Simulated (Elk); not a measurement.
Density of states of TlPd$_{3}$

Space group I4/mmm (No. 139). a = 4.146 Å, b = 4.146 Å, c = 7.497 Å, α = 90.00°, β = 90.00°, γ = 90.00°
| atom | site | symmetry | x | y | z |
| --- | --- | --- | --- | --- | --- |
| Tl | 2a | 4/mmm | 0.0000 | 0.0000 | 0.0000 |
| Pd | 4d | -4m2 | 0.0000 | 0.5000 | 0.2500 |
| Pd | 2b | 4/mmm | 0.5000 | 0.5000 | 0.0000 |

The runs use the primitive cell with vectors (-2.073, 2.073, 3.748), (2.073, -2.073, 3.748), (2.073, 2.073, -3.748) Å, to which the k mesh refers.

The cell comes from COD entry 1522856, which wasn't checked; take it as a given geometry.

Spin polarisation is left out, and whether a magnetic state lies lower isn't shown here.

No spin–orbit coupling, which matters for the heavy atoms here.

All numbers below come from Elk 11.2.3 with local patches, DFT, PBE, all-electron APW+lo, Dirac cores, scalar-relativistic bands.

Sampling and basis: a Γ-centred 11×11×11 k mesh, Fermi–Dirac smearing of 0.0544 eV, R·Kmax = 8 on the mean sphere radius, lmax = 10, no spin polarisation; no run of a second program bears this one out, and levels, gaps and moments can depend on Elk's basis and start.

States per eV and cell, averaged over 0.6 eV, from -9.6 to 5.9 eV, with energies (bin centres) from the Fermi level; empty bins are left out. The partial columns, the largest 4 alone, are parts inside the muffin-tin spheres by angular momentum, or the part between the spheres (interstitial), summed over atoms of an element.

| E (eV) | total | Pd d | interstitial | Tl s | Pd s |
| --- | --- | --- | --- | --- | --- |
| -9.4 | 0.10 | 0.00 | 0.05 | 0.03 | 0.02 |
| -8.8 | 0.38 | 0.01 | 0.17 | 0.13 | 0.06 |
| -8.2 | 0.79 | 0.05 | 0.33 | 0.30 | 0.08 |
| -7.6 | 1.89 | 0.24 | 0.70 | 0.77 | 0.08 |
| -7.1 | 0.30 | 0.05 | 0.10 | 0.13 | 0.01 |
| -5.3 | 0.64 | 0.21 | 0.26 | 0.01 | 0.09 |
| -4.8 | 2.60 | 0.98 | 0.99 | 0.03 | 0.33 |
| -4.2 | 4.64 | 2.90 | 1.20 | 0.01 | 0.18 |
| -3.6 | 8.58 | 6.15 | 1.80 | 0.01 | 0.17 |
| -3.0 | 7.12 | 5.37 | 1.32 | 0.01 | 0.08 |
| -2.4 | 6.52 | 5.07 | 1.06 | 0.02 | 0.04 |
| -1.9 | 7.14 | 5.94 | 0.86 | 0.02 | 0.05 |
| -1.3 | 8.37 | 7.28 | 0.77 | 0.04 | 0.04 |
| -0.7 | 5.40 | 4.81 | 0.40 | 0.03 | 0.03 |
| -0.1 | 2.87 | 2.34 | 0.30 | 0.02 | 0.05 |
| 0.5 | 1.25 | 0.75 | 0.26 | 0.03 | 0.05 |
| 1.0 | 1.35 | 0.71 | 0.32 | 0.04 | 0.07 |
| 1.6 | 1.38 | 0.62 | 0.37 | 0.06 | 0.08 |
| 2.2 | 1.25 | 0.47 | 0.37 | 0.07 | 0.08 |
| 2.8 | 1.11 | 0.34 | 0.36 | 0.07 | 0.08 |
| 3.3 | 0.83 | 0.22 | 0.28 | 0.05 | 0.06 |
| 3.9 | 1.02 | 0.27 | 0.35 | 0.08 | 0.09 |
| 4.5 | 1.21 | 0.29 | 0.43 | 0.10 | 0.11 |
| 5.1 | 0.95 | 0.18 | 0.35 | 0.08 | 0.08 |
| 5.7 | 1.03 | 0.19 | 0.37 | 0.08 | 0.15 |

Q: Which of the resolved shells contributes most within 0.3 eV of the Fermi level?

A: Pd d, with 71 % of all states there; Pd p follows with 4 %.

Q: Where is the centre of the filled Pd d states between -15 eV and the top of the filled states?

A: -2.36 eV from the Fermi level.

The Elk run behind this (4 atoms in its input) took 6.8 min of wall time on one thread (processor not recorded).
